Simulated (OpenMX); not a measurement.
Tl2S under changes of volume

One of the cells (29.284 Å³/atom); the others are scaled copies at fixed shape and fractional positions:

```xyz
3
Lattice="4.0768 0.0000 0.0000 -2.0384 3.5306 0.0000 0.0000 0.0000 6.1035" Properties=species:S:1:pos:R:3 pbc="T T T"
Tl    2.0384    1.1769    1.6736
Tl    0.0000    2.3538    4.4299
S     0.0000    0.0000    0.0000
```

The cell comes from a database or a generator and needn't be the stable form of this composition.

* Program: OpenMX 3.8.5
* Functional: PBE
* Potentials or basis: OpenMX 2013 PBE set, Tl8.0-s3p2d2f1, S7.0-s2p2d1f1, fixed grid of 48 × 48 × 81 points
* k mesh: 9 × 9 × 5
* Occupations: fermi-dirac, width 0.05 eV
* Spin: no spin polarisation

| volume (Å³/atom) | energy over the lowest point (meV/atom) | largest force (eV/Å) |
| --- | --- | --- |
| 26.987 | 100.91 | 0.612 |
| 27.561 | 75.85 | 0.468 |
| 28.136 | ? | ? |
| 29.284 | 21.13 | 0.162 |
| 29.858 | 9.03 | 0.073 |
| 30.432 | 0.00 | 0.021 |

What does the run at 28.136 Å³/atom give?

Energy over the lowest point 54.43 meV/atom; largest force 0.368 eV/Å.

Worked out: A Birch-Murnaghan fit of order 3 (a polynomial in V^(-2/3)) to the other rows has no minimum within the range. It gives 54.29 meV/atom at 28.136 Å³/atom, against the run's 54.43.

Energies are extrapolated to zero smearing.

Caveats: the basis has few d functions beyond the semicore shells, which can make volumes several per cent too large; the basis of atomic orbitals isn't converged, which shifts pressures, moduli and gaps.

Run times: 6 timed runs behind this (PBE single point; inputs of 3 atoms) took 4.2 to 4.9 min of wall time each (median 4.5 min), on one thread of Intel Xeon 6975P-C (Granite Rapids). Launch command: `openmx Tl2S.dat -nt 1 > Tl2S.std`. The hosts were shared, so the times are rough.
